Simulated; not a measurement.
# ZnNi: strain energy, fitted

ZnNi, P4/mmm, a = 2.713 Å, c = 3.280 Å. The structure is a COD entry; whether it is the stable form wasn't checked. The program: PBE, PAW, 420 eV, Γ-centred 16×16×12 mesh on 2 atoms, Gaussian smearing 0.10 eV; no spin polarisation. Series: uniaxial strain along a, with b, c and atoms relaxed; x is the strain in per cent. y is the free energy over the unstrained cell, V0 = 12.073 Å³/atom.

```tsv
x (%)	y (meV/atom)
-3.0	?
-2.0	1.88
-1.0	0.45
0.0	0.00
1.0	0.43
2.0	1.67
3.0	3.62
```

Q: Fit y = c2 x² + c3 x³ to the other rows, turn c2 into a modulus, and predict the missing energy.

A: Least squares on the rows shown. y = 0.4430 x² − 0.01351 x³. In eV per unit strain² c2 is 4.430; this is Young's modulus along the axis (E = ½ Y V0 ε²): 2 × 4.430 × 160.2 / (12.073) = 118 GPa. At x = -3.0 the fit asked for gives 4.35 meV/atom. The run gave 4.48 meV/atom, so the fit is 0.13 meV/atom too low, a small miss on the scale of the series.

Wall times with 2 atoms in the input, where recorded: PBE single point, 7.3 s; PBE cell relaxation (6 runs), 80 to 85 s each. They ran on one thread (processor not recorded). This isn't a like-for-like benchmark. The program was a development build.
